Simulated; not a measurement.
## ZnO, one cell by several methods

```xyz
4
Lattice="3.2494 0.0000 0.0000 -1.6247 2.8141 0.0000 0.0000 0.0000 5.2038" Properties=species:S:1:pos:R:3 pbc="T T T"
Zn    0.0000    1.8760    0.0000
Zn    1.6247    0.9380    2.6019
O     0.0000    1.8760    1.9884
O     1.6247    0.9380    4.5903
```

Atom numbers follow the list: Zn1, Zn2, O3, O4.

The cell is a measured one (Crystallography Open Database entry 9004178); the temperature and pressure of the measurement aren't taken into account, and nothing was relaxed.

All numbers are computed: DFT, PBE, PAW with the program's default frozen-core files, scalar-relativistic; DFT, PBE, all-electron LAPW, scalar-relativistic.

For PAW: a Γ-centred 11×11×6 k mesh, Fermi–Dirac smearing of 0.02 eV, cutoff 420 eV, no spin polarisation. LAPW targets a basis error of 0.5 meV/atom. The runs share mesh, smearing and spin set-up. Plane-wave (PAW) pressures include the program's estimate of the Pulay term.

Stress and pressure are positive in compression.

Levels count from the top of the valence band.

PAW results:

```csv
quantity,PAW
pressure (GPa),4.94
stress xx (GPa),4.84
stress zz (GPa),5.15
"force on Zn1, z (eV/Å)",0.031
"force on O3, z (eV/Å)",-0.031
band gap (eV),0.804
highest filled level at M (eV),-0.862
lowest empty level at M (eV),5.789
highest filled level at A (eV),-0.388
lowest empty level at A (eV),3.470
highest filled level at Γ (eV),0.000
lowest empty level at Γ (eV),0.804
```

(1) What does full-potential LAPW give for the same quantities?

## Answers

(1) 
```json
{"quantity": "pressure (GPa)", "LAPW": "4.85"}
{"quantity": "stress xx (GPa)", "LAPW": "4.75"}
{"quantity": "stress zz (GPa)", "LAPW": "5.05"}
{"quantity": "force on Zn1, z (eV/Å)", "LAPW": "0.032"}
{"quantity": "force on O3, z (eV/Å)", "LAPW": "-0.032"}
{"quantity": "band gap (eV)", "LAPW": "0.821"}
{"quantity": "highest filled level at M (eV)", "LAPW": "-0.859"}
{"quantity": "lowest empty level at M (eV)", "LAPW": "5.803"}
{"quantity": "highest filled level at A (eV)", "LAPW": "-0.386"}
{"quantity": "lowest empty level at A (eV)", "LAPW": "3.485"}
{"quantity": "highest filled level at Γ (eV)", "LAPW": "0.000"}
{"quantity": "lowest empty level at Γ (eV)", "LAPW": "0.821"}
```

Of two timed runs behind this (inputs of 4 atoms), the shorter took 45 s of wall time and the longer 92 s, on one thread (processor not recorded). The program was a development build.
